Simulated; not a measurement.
**MgTe: the effect of functional**

The system is MgTe.

```xyz
2
Lattice="0.0000 3.1883 3.1883 3.1883 0.0000 3.1883 3.1883 3.1883 0.0000" Properties=species:S:1:pos:R:3 pbc="T T T"
Te    1.5942    1.5942    1.5942
Mg    0.0000    0.0000    0.0000
```

The cell comes from a database or a generator and needn't be the stable form of this composition.

The cell isn't the ideal one: volume scaled by 0.96.

Alike in all runs:

```yaml
Program: an electronic-structure code
Task: single point
Potentials_or_basis: all-electron LAPW, scalar-relativistic
Basis_error_allowed: 0.001 eV/atom
k_mesh: 7 × 7 × 7
Occupations: fermi-dirac, width 0.05 eV
Spin: no spin polarisation
```

| functional | cutoff | gap on the mesh (eV) | pressure (GPa) |
| --- | --- | --- | --- |
| LDA | 207 eV (chosen from the basis error) | 2.37 | -0.1 |
| PBEsol | 206 eV (chosen from the basis error) | 2.48 | 1.1 |
| r2SCAN | 206 eV (chosen from the basis error) | ? | ? |

Task: What does the run with functional r2SCAN give?

Result: gap on the mesh 3.30 eV; pressure 1.7 GPa.

Caveats: spin-orbit coupling is left out, which moves the levels of the heavy elements; an odd mesh through Γ misses points on the zone boundary, where band edges often lie.

Wall times with 2 atoms in the input: PBEsol single point, 16 s; LDA single point, 17 s; r2SCAN single point, 20 s. They ran on one thread of Intel Xeon at 2.5 GHz (Skylake/Cascade Lake). The times give a sense of scale, and aren't a controlled comparison. The hosts were shared with other jobs. The program was a development build.
